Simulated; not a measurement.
Stress against strain in SrO

```xyz
2
Lattice="0.0000 2.5698 2.5698 2.5698 0.0000 2.5698 2.5698 2.5698 0.0000" Properties=species:S:1:pos:R:3 pbc="T T T"
Sr    0.0000    0.0000    0.0000
O     2.5698    2.5698    2.5698
```

Atom numbers follow the list: Sr1, O2.

The geometry is COD entry 1100027, unchecked; take it as a test cell. It is an old determination, and later ones may differ.

Method: DFT, LDA, all-electron LAPW, scalar-relativistic.

Settings: a Γ-centred 8×8×8 k mesh, Fermi–Dirac smearing of 0.02 eV, basis error target 0.25 meV/atom, no spin polarisation.

The strain is applied along the Cartesian axes of the cell as listed (the other components stay zero). Fractional coordinates are held (clamped ions).

σ is the change of stress from the unstrained cell, whose pressure is -4.17 GPa (positive in compression); in σ tension is positive, so slopes are stress–strain coefficients at that pressure.

Only quantities that a quadratic follows smoothly over the whole series are listed; rougher ones are left out.

```
εxx = εyy  σzz (GPa)  σxx (GPa)
  -0.0300      -2.89      -7.89
  -0.0200      -1.88      -4.88
  -0.0100      -0.92      -2.27
   0.0000       0.00       0.00
   0.0200       1.71       3.63
   0.0300       2.49       5.07
```

Q: Fit the series and read off the stiffness at zero strain.

A: Least-squares fits y = p0 + p1 x + p2 x² to the rows give σzz (GPa): p1 = 89.7, p2 = -220; σxx (GPa): p1 = 215, p2 = -1600. So 2 C12 = 90 GPa and C11 + C12 = 215 GPa.

Q: One run, at εxx = εyy = 0.0100, is withheld. Predict its row.

A: The fits give 0.88, 2.01; the run gave 0.87, 1.96.

Time and hardware: 7 timed runs behind this (inputs of 2 atoms) took 9.1 to 10 s of wall time each (median 9.2 s), on one thread of Arm Neoverse V2 or Intel Xeon Platinum 8488C (Sapphire Rapids). Launch command: `dft run input.yaml --threads 1 --pin off --max-ram 3072MiB --backend cpu --events-out ev --progress --plain --runs-dir out`. The hosts were shared, and the program was a development build.
